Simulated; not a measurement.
**Fe-57 Mössbauer parameters in LaFeAsO**

Cell: an entry of the Crystallography Open Database (COD).

Space group P4/nmm:1 (No. 129); a = 4.0353, c = 8.7409 Å.

| site | Wyckoff | site symmetry | x | y | z |
| --- | --- | --- | --- | --- | --- |
| La | 2c | 4mm | 0.5000 | 0.0000 | 0.1415 |
| Fe | 2b | -4m2 | 0.0000 | 0.0000 | 0.5000 |
| As | 2c | 4mm | 0.5000 | 0.0000 | 0.6512 |
| O | 2a | -4m2 | 0.0000 | 0.0000 | 0.0000 |

One atom of each set is listed.

Level of theory: DFT, PBE, plane waves and PAW, scalar-relativistic, collinear spin, 420 eV cutoff, Γ-centred 11×11×5 k-points, Fermi–Dirac smearing 0.05 eV. Start moments as typed (μB): 3 on each Fe, none on the rest.

Isomer shifts (against α-Fe) follow from the electron density at the nucleus, δ = α(ρ − ρ₀), with α = -0.366 mm s⁻¹ a₀³ and ρ₀ = 14904.00 a₀⁻³ from a line fitted to 10 measured compounds at this level of theory (rms miss 0.11 mm/s). ΔE_Q = ½eQV_zz(1 + η²/3)^½ with Q = 0.160 b for the 14.4 keV state. B_c is the Fermi-contact field along the atom's own moment; orbital and dipolar fields are not included.

Task: Where do the absorption lines lie when the magnetic splitting is averaged out (above the ordering temperature, with the gradients of this state)?

Result: Fe (2 atoms a cell): δ = 0.49, |ΔE_Q| = 0.25 mm/s, a doublet at 0.36 and 0.61 mm/s.

The largest force is 0.5 eV/Å, so the atoms aren't at the calculated equilibrium and relaxing them would move these values. The moments were started parallel, and the run ended with some of them reversed. With no gap above 0.1 eV, as in a metal, the gradients converge slowly in k; expect changes of a tenth or more on a denser mesh. Semilocal functionals can leave a metal where correlation in the d or f shell opens a gap in the real compound, and that would change the values at and beside Fe. With these PAW files V_zz is typically within 2 to 3 % of all-electron values, but misses above 10 % occur on Fe. The run lost part of its start moments, as the program notes; a state with other moments may lie lower. The magnetic order is the one that the run reached from its start moments, not necessarily the measured one. Semilocal functionals underestimate the core's spin polarisation, so contact fields of ionic iron come out too small in magnitude. On Fe B_c is a small difference of large parts, and can be wrong severalfold and even in sign.

Hardware: 4 threads of Intel Xeon 6975P-C (Granite Rapids) (x86_64; 16 cores open to the job, memory cap 8.0 GiB, no GPU), a shared host with a load of 0.4 a core. Wall time 2.5 min, CPU time 9.1 min, peak memory 3.1 GiB.
